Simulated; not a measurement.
**Al2O3 with a defect (N on an O site): a single-point run**

Aim: the field gradients at the nuclei of Al2O3 with a defect (N on an O site), from a sound single-point run.

Program: an electronic-structure code. Level of theory: DFT, PBE, plane-wave PAW, default files, scalar-relativistic. These are calculated values, not measurements.

### 1 Starting point

Symmetry: C2, No. 5, monoclinic system. Conventional cell: a = 10.260 Å, b = 9.521 Å, c = 6.999 Å, α = 90.00°, β = 95.85°, γ = 90.00°. Around Al (site symmetry 1) lie 6 O at 1.85 to 1.97 Å. Al (site symmetry 1) has 5 O at 1.85 to 1.97 Å and 1 N at 1.97 Å as nearest neighbours. Al (site symmetry 1) has 5 O at 1.85 to 1.97 Å and 1 N at 1.85 Å as nearest neighbours. Only part of the 22 independent sites is listed.

Coordinates:

```
Al N O
1.0
    -4.76050   -2.74848    4.33187
     4.76050   -2.74848    4.33187
     0.00000    5.49695    4.33187
Al N O
16 1 23
Direct
  0.35216 0.35216 0.35216
  0.85216 0.85216 0.35216
  0.85216 0.35216 0.85216
  0.35216 0.85216 0.85216
  0.14784 0.14784 0.14784
  0.64784 0.64784 0.14784
  0.64784 0.14784 0.64784
  0.14784 0.64784 0.64784
  0.64784 0.64784 0.64784
  0.14784 0.14784 0.64784
  0.14784 0.64784 0.14784
  0.64784 0.14784 0.14784
  0.85216 0.85216 0.85216
  0.35216 0.35216 0.85216
  0.35216 0.85216 0.35216
  0.85216 0.35216 0.35216
  0.59666 0.40334 0.75000
  0.09666 0.90334 0.75000
  0.09666 0.40334 0.25000
  0.59666 0.90334 0.25000
  0.75000 0.59666 0.40334
  0.25000 0.09666 0.40334
  0.25000 0.59666 0.90334
  0.75000 0.09666 0.90334
  0.40334 0.75000 0.59666
  0.90334 0.25000 0.59666
  0.90334 0.75000 0.09666
  0.40334 0.25000 0.09666
  0.40334 0.59666 0.25000
  0.90334 0.09666 0.25000
  0.90334 0.59666 0.75000
  0.40334 0.09666 0.75000
  0.25000 0.40334 0.59666
  0.75000 0.90334 0.59666
  0.75000 0.40334 0.09666
  0.25000 0.90334 0.09666
  0.59666 0.25000 0.40334
  0.09666 0.75000 0.40334
  0.09666 0.25000 0.90334
  0.59666 0.75000 0.90334
```

### 2 Input and run

File input.yaml:

```yaml
crystal:
  lattic:
    - [-4.7605, -2.7484759565, 4.3318666667]
    - [4.7605, -2.7484759565, 4.3318666667]
    - [0.0, 5.4969519129, 4.3318666667]
  atoms:
    - { symbol: Al, position: [0.35216, 0.35216, 0.35216] }
    - { symbol: Al, position: [0.85216, 0.85216, 0.35216] }
    - { symbol: Al, position: [0.85216, 0.35216, 0.85216] }
    - { symbol: Al, position: [0.35216, 0.85216, 0.85216] }
    - { symbol: Al, position: [0.14784, 0.14784, 0.14784] }
    - { symbol: Al, position: [0.64784, 0.64784, 0.14784] }
    - { symbol: Al, position: [0.64784, 0.14784, 0.64784] }
    - { symbol: Al, position: [0.14784, 0.64784, 0.64784] }
    - { symbol: Al, position: [0.64784, 0.64784, 0.64784] }
    - { symbol: Al, position: [0.14784, 0.14784, 0.64784] }
    - { symbol: Al, position: [0.14784, 0.64784, 0.14784] }
    - { symbol: Al, position: [0.64784, 0.14784, 0.14784] }
    - { symbol: Al, position: [0.85216, 0.85216, 0.85216] }
    - { symbol: Al, position: [0.35216, 0.35216, 0.85216] }
    - { symbol: Al, position: [0.35216, 0.85216, 0.35216] }
    - { symbol: Al, position: [0.85216, 0.35216, 0.35216] }
    - { symbol: "N", position: [0.59666, 0.40334, 0.75], spin: 1.0 }
    - { symbol: O, position: [0.09666, 0.90334, 0.75] }
    - { symbol: O, position: [0.09666, 0.40334, 0.25] }
    - { symbol: O, position: [0.59666, 0.90334, 0.25] }
    - { symbol: O, position: [0.75, 0.59666, 0.40334] }
    - { symbol: O, position: [0.25, 0.09666, 0.40334] }
    - { symbol: O, position: [0.25, 0.59666, 0.90334] }
    - { symbol: O, position: [0.75, 0.09666, 0.90334] }
    - { symbol: O, position: [0.40334, 0.75, 0.59666] }
    - { symbol: O, position: [0.90334, 0.25, 0.59666] }
    - { symbol: O, position: [0.90334, 0.75, 0.09666] }
    - { symbol: O, position: [0.40334, 0.25, 0.09666] }
    - { symbol: O, position: [0.40334, 0.59666, 0.25] }
    - { symbol: O, position: [0.90334, 0.09666, 0.25] }
    - { symbol: O, position: [0.90334, 0.59666, 0.75] }
    - { symbol: O, position: [0.40334, 0.09666, 0.75] }
    - { symbol: O, position: [0.25, 0.40334, 0.59666] }
    - { symbol: O, position: [0.75, 0.90334, 0.59666] }
    - { symbol: O, position: [0.75, 0.40334, 0.09666] }
    - { symbol: O, position: [0.25, 0.90334, 0.09666] }
    - { symbol: O, position: [0.59666, 0.25, 0.40334] }
    - { symbol: O, position: [0.09666, 0.75, 0.40334] }
    - { symbol: O, position: [0.09666, 0.25, 0.90334] }
    - { symbol: O, position: [0.59666, 0.75, 0.90334] }
magnetization:
  spin_polarized: true
kpoints:
  mp_grid: { grid: [3, 3, 3] }
scf:
  occupations: { method: fermi_dirac, width: 0.01 }
  max_iter: 100
hamiltonian:
  xc: pbe
  pseudopotentials: { kind: paw }
output:
  forces: true
  stress: true
  populations: true
  efg:
    quadrupole_moments_barn: { Al: 0.1466, "N": 0.02044, O: -0.02558 }
    contact_densities: true
```

Run with:

```sh
$ dft run input.yaml --threads 4 --pin off --max-ram 8192MiB --backend cpu --events-out ev --progress --plain --runs-dir out
```

The log of the run:

```text
Error: YAML parse error: error: line 2 column 3: unknown field `lattic`, expected one of checkpoint, saddle_side, structure_sha256, lattice, periodic, space_group, setting, atoms, reduce_to_primitive, conventional_axes, supercell, defects, symmetry, host
 --> <input>:2:3
  |
1 | crystal:
2 |   lattic:
  |   ^ unknown field `lattic`, expected one of checkpoint, saddle_side, structure_sha256, lattice, periodic, space_group, setting, atoms, reduce_to_primitive, conventional_axes, supercell, defects, symmetry, host
3 |     - [-4.7605, -2.7484759565, 4.3318666667]
4 |     - [4.7605, -2.7484759565, 4.3318666667]
  |
```

Wall time 0.02 s (4 threads of Arm Neoverse V2, shared host); peak memory 0.018 GiB.

### 3 Reading the log

Nothing was computed: the input was turned down at the start. It says: «line 2 column 3: unknown field `lattic`, expected one of checkpoint, saddle_side, structure_sha256, lattice, periodic, ...»

A key is misspelt, and the program accepts no key that it doesn't know.

The cure: correct the name of the key.

### 4 Second try

Other changes include scf.max_iter.

input.yaml, as its differences from that of step 2:

```diff
@@ -1,3 +1,3 @@
 crystal:
-  lattic:
+  lattice:
     - [-4.7605, -2.7484759565, 4.3318666667]
@@ -52,3 +52,2 @@
   occupations: { method: fermi_dirac, width: 0.01 }
-  max_iter: 100
 hamiltonian:
```

Run with:

```sh
$ dft run input.yaml --threads 4 --pin off --max-ram 8192MiB --backend cpu --events-out ev --progress --plain --runs-dir out
```

From the output:

```text
[...]
Basis set: ecut = 420 eV, 6681 PW (Γ), exchange–correlation on 96×96×96 points (8 copies of the dense FFT grid, shifted against one another)
[...]
Magnetic group: BNS 5.13 (UNI 20), of the structure as read, at distance tolerance 7.0e-5 Å
k-points: 10 of 27 (time reversal used)
[...]
SCF iter   1: F=—  HF=-22108.838574 eV  |F-HF|=—  |Δ(HF+E_count)|=         —  Δρ=7.23e-2 (↑6.18e-2 ↓7.23e-2)  dr2=6.63e1  dr2_m=4.43e-1  M=0.097 μB ∫|m|=0.238 μB  β_m=0.30  ethr=3.10e-3  ⟨swp⟩=6.9  Hψ=12423  notcnv=0  defer=229
preconditioner: auto → Kerker (q_TF=auto, 2.478 Å⁻¹)  [metal: Δε(μ)=0.008 eV  Ē_g=18.308 eV  σ=0.010 eV  W_gap=0.21  n_scr=86 (ndim 8)  ℏωp=27.8 eV  f_vac=0.000  D(μ)=28.65/eV (n_scr^D=340)]
[...]
SCF iter   2: F=—  HF=-22096.914719 eV  |F-HF|=—  |Δ(HF+E_count)|=    1.19e1  Δρ=3.98e-2 (↑3.51e-2 ↓3.98e-2)  dr2=2.40e1  dr2_m=1.49e-1  M=0.363 μB ∫|m|=0.422 μB  β_m=0.30  ethr=3.10e-3  ⟨swp⟩=2.0  Hψ=4882  notcnv=0  defer=674
[...]
SCF iter  12: F=—  HF=-22091.486125 eV  |F-HF|=—  |Δ(HF+E_count)|=   1.08e-7  Δρ=4.48e-6 (↑3.45e-6 ↓4.48e-6)  dr2=1.40e-7  dr2_m=7.90e-9  M=1.000 μB ∫|m|=1.063 μB  β_m=0.86  ethr=1.27e-9  ⟨swp⟩=2.0  Hψ=3782  notcnv=0  defer=698
SCF iter  13: F=-22091.486125 eV  HF=-22091.486125 eV  |F-HF|=3.48e-8  |Δ(HF+E_count)|=   1.22e-7  Δρ=2.23e-6 (↑2.22e-6 ↓2.23e-6)  dr2=4.58e-8  dr2_m=2.96e-10  M=1.000 μB ∫|m|=1.063 μB  ethr=5.24e-11  ⟨swp⟩=18.1  Hψ=18982  notcnv=0
[...]
SCF converged after 13 iterations
Magnetization: 1.0000 μB (96.0000 up, 95.0000 down)
[...]
Free energy (F): -22091.486125 eV
[...]
E sigma→0 (E₀):  -22091.486125 eV
Fermi energy:    8.626844 eV
[...]
  P = ⅓ Tr σ = 9.0163 GPa (90.163 kbar)
[...]
```

It took 43 s on 4 threads of Arm Neoverse V2, shared host; peak memory 1.5 GiB.

Site by site (atoms counted from 1): 12 of 22, those nearest the defect, the farthest of each element and the two largest gradients.

| site | atoms | distance from the defect (Å) | V_zz (10²¹ V/m²) | η | C_Q (MHz) | m (μB) | A_iso (MHz) |
| --- | --- | --- | --- | --- | --- | --- | --- |
| N | 17 | 0.00 | 11.69 | 0.08 | 5.78 (¹⁴N) | 0.51 | 12.4 (¹⁴N) |
| Al9 | 9, 14 | 1.85 | -1.83 | 0.42 | -6.47 (²⁷Al) | 0.00 | -15.0 (²⁷Al) |
| Al3 | 3, 7 | 1.97 | -0.84 | 0.74 | -2.97 (²⁷Al) | 0.00 | 10.8 (²⁷Al) |
| O24 | 24, 26 | 2.53 | -3.94 | 0.62 | 2.43 (¹⁷O) | 0.01 | -0.9 (¹⁷O) |
| O31 | 31, 32 | 2.62 | -3.67 | 0.42 | 2.27 (¹⁷O) | 0.00 | 0.5 (¹⁷O) |
| O35 | 35, 37 | 2.73 | -3.91 | 0.50 | 2.42 (¹⁷O) | 0.04 | -7.8 (¹⁷O) |
| O33 | 33, 40 | 2.73 | -3.50 | 0.58 | 2.16 (¹⁷O) | 0.02 | -1.8 (¹⁷O) |
| O21 | 21, 28 | 2.86 | -3.97 | 0.45 | 2.46 (¹⁷O) | 0.02 | -2.9 (¹⁷O) |
| O23 | 23, 25 | 2.86 | -3.92 | 0.47 | 2.42 (¹⁷O) | 0.01 | -0.5 (¹⁷O) |
| Al2 | 2, 5 | 4.43 | 0.58 | 0.13 | 2.06 (²⁷Al) | 0.00 | -0.1 (²⁷Al) |
| O30 | 30 | 4.56 | -4.02 | 0.44 | 2.49 (¹⁷O) | 0.00 | -0.3 (¹⁷O) |
| O36 | 36, 38 | 4.81 | -3.86 | 0.51 | 2.39 (¹⁷O) | 0.00 | 0.1 (¹⁷O) |

V_zz is the principal component of the electric field gradient with the largest magnitude, η = (V_xx − V_yy)/V_zz and C_Q = eQV_zz/h. Quadrupole moments are those of Pyykkö's year-2017 table.

A_iso = (2μ₀/3) g_e μB g_N μN ρ_s(0)/(2S h), from the all-electron spin density at the nucleus.

### 5 Results

| quantity | value |
| --- | --- |
| first try | refused |
| cause | a misspelt key |
| second try | converged, 13 SCF cycles |
| energy (zero set by the potentials) | -22091.4861 eV |
| pressure | 9.02 GPa |
| gap on the mesh | 0.69 eV |
| absolute moment | 1.06 μB |
| largest force | 0.759 eV/Å |
| largest V_zz in size | 11.69 × 10²¹ V/m² at N |

With the input mended the run converges in 13 SCF cycles. The largest force in the second run is 0.759 eV/Å, so the atoms are not at their relaxed places.

These are semilocal Kohn-Sham gaps, which aren't the measured quantity. Such gaps usually fall short of the measured ones.
